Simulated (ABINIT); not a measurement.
# TePt (R-3m) in ABINIT: notebook, part 2 of 2

ABINIT 10.8.3 (patched build). Earlier steps stand in the parts before.

## Step 3: Single point, PBEsol

File run.abi:

```
pp_dirpath "./"
pseudos "Pt.upf, Te.upf"

acell 7.0430703122 7.0430703122 7.0430703122 Angstrom
rprim
     0.2813497578     0.1624373584     0.9457570610
    -0.2813497578     0.1624373584     0.9457570610
     0.0000000000    -0.3248747168     0.9457570610
ntypat 2
znucl 78 52
natom 4
typat 1 1 2 2
xred
     0.1296666667     0.1296666667     0.1296666667
     0.8703333333     0.8703333333     0.8703333333
     0.4020000000     0.4020000000     0.4020000000
     0.5980000000     0.5980000000     0.5980000000

ecut 42.0

kptopt 1
ngkpt 6 6 6
nshiftk 1
shiftk 0.0 0.0 0.0

ixc -116133

nband 41
occopt 3
tsmear 0.00183747

nstep 100
tolvrs 1.0e-10

iomode 3
prtwf 0
prteig 0
prtebands 0
prtvol 2
prtden 1
prtvha 1
prtvclmb 1
prtpot 1
prtelf 1
```

Potentials or basis: PseudoDojo NC SR PBEsol v0.4.1 standard.

Started as:

```sh
> mpirun --bind-to none -np 4 abinit run.abi > log 2>&1
```

Hardware: 4 MPI ranks of Arm Neoverse V1, shared host.

The run converged. Its results:

| Item | Value |
| --- | --- |
| Free energy | -12803.4520 eV |
| Pressure | 0.2 GPa |
| Largest force | 0.322 eV/Å |
| Band gap on the k mesh | none (metal or under the smearing width) |
| Valence electrons inside the program's atomic spheres | Pt 14.53; Te 11.91 |

Forces in eV/Å, atoms in the order of the input:
```
Pt   0.000  0.000  0.322
Pt   0.000  0.000 -0.322
Te   0.000  0.000 -0.107
Te   0.000  0.000  0.107
```

Stress tensor (GPa, compression positive):
```
 0.39  0.00  0.00
 0.00  0.39  0.00
 0.00  0.00 -0.25
```

Levels at points of the mesh, in eV from the Fermi level:
```
           k point  band 31  band 32  band 33  band 34  band 35  band 36  band 37  band 38
(0.00, 0.00, 0.00)    -1.74     0.68     0.68     0.86     1.23     2.86     2.86     4.56
(0.50, 0.00, 0.00)    -2.49    -1.97    -1.86    -1.06     0.31     1.35     1.97     3.77
(0.50, 0.50, 0.00)    -2.48    -1.82    -1.74    -1.33    -1.16     2.53     3.81     4.77
(0.50, 0.50, 0.50)    -1.70    -1.61     1.24     1.24     1.95     1.95     3.50     4.51
```

The run has no spin-orbit coupling, so splittings on Pt, Te are missing.

## Step 4: Single point, LDA

File run.abi:

```
# Pseudopotentials
pp_dirpath "./"
pseudos "Pt.upf, Te.upf"

# Structure
acell 3*1.0 Angstrom
rprim
     1.9815661262     1.1440577364     6.6610334788
    -1.9815661262     1.1440577364     6.6610334788
     0.0000000000    -2.2881154728     6.6610334788
ntypat 2
znucl 78 52
natom 4
typat 1 1 2 2
xred
     0.1296666667     0.1296666667     0.1296666667
     0.8703333333     0.8703333333     0.8703333333
     0.4020000000     0.4020000000     0.4020000000
     0.5980000000     0.5980000000     0.5980000000

# Plane-wave basis
ecut 40.0

# k points
kptopt 1
ngkpt 6 6 6
nshiftk 1
shiftk 0.0 0.0 0.0

# Exchange and correlation
ixc 7

# Bands and occupations
nband 41
occopt 3
tsmear 0.05 eV

# SCF cycle
nstep 100
tolvrs 1.0e-10

# Output
iomode 3
prtwf 0
prtden 0
prteig 0
prtebands 0
```

Potentials or basis: PseudoDojo NC SR LDA v0.4.1 standard.

Started as:

```sh
> mpirun --bind-to none -np 4 abinit run.abi > log 2>&1
```

Hardware: 4 MPI ranks of Arm Neoverse V1, shared host.

It converged, with:

- Free energy: -12808.0077 eV
- Pressure: -2.5 GPa
- Largest force: 0.333 eV/Å
- Band gap on the k mesh: none (metal or under the smearing width)
- Valence electrons inside the program's atomic spheres: Pt 14.53; Te 11.93

Forces on the atoms (eV/Å):
```
Pt   0.000  0.000  0.333
Pt   0.000  0.000 -0.333
Te   0.000  0.000  0.072
Te   0.000  0.000 -0.072
```

Stress tensor (GPa, compression positive):
```
-2.54  0.00  0.00
 0.00 -2.54  0.00
 0.00  0.00 -2.39
```

Levels at points of the mesh, in eV from the Fermi level:
| k point | band 30 | band 31 | band 32 | band 33 | band 34 | band 35 | band 36 | band 37 | band 38 | band 39 |
| --- | --- | --- | --- | --- | --- | --- | --- | --- | --- | --- |
| (0.00, 0.00, 0.00) | -1.95 | -1.74 | 0.67 | 0.67 | 0.83 | 1.19 | 2.84 | 2.84 | 4.58 | 6.14 |
| (0.50, 0.00, 0.00) | -2.52 | -2.48 | -1.96 | -1.85 | -1.05 | 0.31 | 1.35 | 1.97 | 3.75 | 4.86 |
| (0.50, 0.50, 0.00) | -2.48 | -2.47 | -1.82 | -1.73 | -1.31 | -1.16 | 2.52 | 3.79 | 4.79 | 5.53 |
| (0.50, 0.50, 0.50) | -1.93 | -1.70 | -1.61 | 1.22 | 1.22 | 1.95 | 1.95 | 3.46 | 4.48 | 4.82 |

## Step 5: Single point, LDA

Edit run.abi of step 4 so:

```diff
@@ -5,7 +5,7 @@
 # Structure
-acell 3*1.0 Angstrom
+acell 7.0430703122 7.0430703122 7.0430703122 Angstrom
 rprim
-     1.9815661262     1.1440577364     6.6610334788
-    -1.9815661262     1.1440577364     6.6610334788
-     0.0000000000    -2.2881154728     6.6610334788
+     0.2813497578     0.1624373584     0.9457570610
+    -0.2813497578     0.1624373584     0.9457570610
+     0.0000000000    -0.3248747168     0.9457570610
 ntypat 2
@@ -21,3 +21,3 @@
 # Plane-wave basis
-ecut 40.0
+ecut 35.0
 
@@ -47 +47,2 @@
 prtebands 0
+enunit 1
```

Potentials or basis: PseudoDojo NC SR LDA v0.4.1 standard.

Started as:

```sh
> mpirun --bind-to none -np 4 abinit run.abi > log 2>&1
```

run.abo:

```text
.Version 10.8.3 of ABINIT
 Symmetries : space group R-3 m (#166); Bravais hR (rhombohedral)
================================================================================
 Values of the parameters that define the memory need of the present run
     intxc =       0    ionmov =       0      iscf =       7    lmnmax =       8
     lnmax =       8     mgfft =      72  mpssoang =       4    mqgrid =    3001
     natom =       4  nloc_mem =       1    nspden =       1   nspinor =       1
    nsppol =       1      nsym =      12    n1xccc =    2501    ntypat =       2
    occopt =       3   xclevel =       1
       mpw =        6064          nfft =      373248          nkpt =          32
================================================================================
================================================================================

--------------------------------------------------------------------------------
------------- Echo of variables that govern the present computation ------------
[... 230 lines left out ...]
            acell      1.3309473976E+01  1.3309473976E+01  1.3309473976E+01 Bohr
           etotal     -4.7068370446E+02
            fcart     -4.1788751798E-19  4.7156873476E-19  6.4740821993E-03
                       1.4189305417E-19 -5.3654428125E-19 -6.4740821993E-03
                       3.4853545901E-19  1.6061740220E-19  1.3652541930E-03
                      -7.2540995200E-20 -9.5641855715E-20 -1.3652541930E-03
            rprim      2.8134975780E-01  1.6243735840E-01  9.4575706100E-01
                      -2.8134975780E-01  1.6243735840E-01  9.4575706100E-01
                       0.0000000000E+00 -3.2487471680E-01  9.4575706100E-01
           strten      1.2445473582E-04  1.2445473646E-04  1.1940342372E-04
                       0.0000000000E+00  0.0000000000E+00  0.0000000000E+00
           xangst     -8.8793205766E-18 -2.6331134342E-19  2.5911420240E+00
                       3.5136067622E-17  9.2316211604E-17  1.7391958413E+01
                       3.0111302772E-17 -1.7143181629E-16  8.0332063755E+00
                      -2.2609375045E-17  5.3930871637E-17  1.1949894061E+01
             xred      1.2966666670E-01  1.2966666670E-01  1.2966666670E-01
                       8.7033333330E-01  8.7033333330E-01  8.7033333330E-01
                       4.0200000000E-01  4.0200000000E-01  4.0200000000E-01
                       5.9800000000E-01  5.9800000000E-01  5.9800000000E-01
 Calculation completed.
```

Hardware: 4 MPI ranks of Arm Neoverse V1, shared host.

What came out:

| Item | Value |
| --- | --- |
| Free energy | -12807.9561 eV |
| Largest force | 0.333 eV/Å |
| Band gap on the k mesh | none (metal or under the smearing width) |
| Valence electrons inside the program's atomic spheres | Pt 14.54; Te 11.94 |

Forces on the atoms (eV/Å):
```
Pt   0.000  0.000  0.333
Pt   0.000  0.000 -0.333
Te   0.000  0.000  0.070
Te   0.000  0.000 -0.070
```

Levels at points of the mesh, in eV from the Fermi level:
```tsv
k point	band 30	band 31	band 32	band 33	band 34	band 35	band 36	band 37	band 38	band 39
(0.00, 0.00, 0.00)	-1.95	-1.74	0.67	0.67	0.83	1.19	2.84	2.84	4.58	6.14
(0.50, 0.00, 0.00)	-2.52	-2.48	-1.96	-1.85	-1.05	0.31	1.35	1.97	3.75	4.86
(0.50, 0.50, 0.00)	-2.48	-2.47	-1.82	-1.73	-1.31	-1.16	2.52	3.79	4.79	5.53
(0.50, 0.50, 0.50)	-1.93	-1.70	-1.61	1.22	1.22	1.95	1.95	3.46	4.48	4.82
```

Caveat: the cutoff is too short for stress, so the log's stress isn't used. Spin-orbit coupling is left out, which matters for the levels of Pt, Te.

## Step 6: Overview

| level | potentials or basis | cutoff (eV) | gap on the mesh (eV) | pressure (GPa) | largest force (eV/Å) |
| --- | --- | --- | --- | --- | --- |
| PBEsol | PseudoDojo NC SR PBEsol v0.4.1 standard | 1034 | none | -0.1 | 0.32 |
| PBEsol | PseudoDojo NC SR PBEsol v0.4.1 standard | 1143 | none | 0.2 | 0.32 |
| LDA | PseudoDojo NC SR LDA v0.4.1 standard | 1088 | none | -2.5 | 0.33 |
| LDA | PseudoDojo NC SR LDA v0.4.1 standard | 952 | none | - | 0.33 |

Alike in all rows: task single point; no spin polarisation; cell as given; k mesh 6 × 6 × 6; smearing fermi-dirac 0.05 eV.

Absolute energies hang on the potentials; compare differences alone.
